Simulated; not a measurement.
RbBr: which shells make which states

```xyz
2
Lattice="4.1261 0.0000 0.0000 0.0000 4.1261 0.0000 0.0000 0.0000 4.1261" Properties=species:S:1:pos:R:3 pbc="T T T"
Rb    0.0000    0.0000    0.0000
Br    2.0630    2.0630    2.0630
```

Atom numbers follow the list: Rb1, Br2.

Structure from Materials Project entry mp-23303 (possibly hypothetical), not relaxed further.

Theory: DFT, r2SCAN, all-electron LAPW, scalar-relativistic.

Settings: a Γ-centred 7×7×7 k mesh, Fermi–Dirac smearing of 0.03 eV, basis error target 1 meV/atom, no spin polarisation.

Weights are projections on a minimal set of Löwdin-orthogonalised atomic shells, summed over atoms of an element; the rest lies outside that basis, and weights on diffuse cation s shells are inflated where empty shells are missing from it. Energies are in eV from the valence-band top.

Points: M (0.500, 0.500, 0.000), X (0.000, 0.500, 0.000).

```tsv
state	character
M, -12.85 eV	Br 4s 100 %
M, -9.64 eV (×2)	?
M, -9.26 eV	Rb 4p 100 %
M, -1.06 eV (×2)	?
M, 0.00 eV	?
X, -13.04 eV	Br 4s 96 %, Rb 4p 4 %
X, -9.46 eV	Rb 4p 96 %, Br 4s 4 %
X, -9.29 eV (×2)	Rb 4p 100 %
X, -1.70 eV	Br 4p 82 %, Rb 5s 17 %
X, -0.22 eV (×2)	?
```

(1) Fill in "character" for the row "M, 0.00 eV".

(2) What belongs in the row "M, -1.06 eV (×2)", column "character"?

(3) Fill in "character" for the row "X, -0.22 eV (×2)".

(4) Fill in "character" for the row "M, -9.64 eV (×2)".

Answers

(1) Br 4p 100 %.

(2) Br 4p 97 %.

(3) Br 4p 99 %.

(4) Rb 4p 98 %.

Timing: the run behind this (2 atoms in its input) took 12 s on one thread (processor not recorded). The program was a development build.
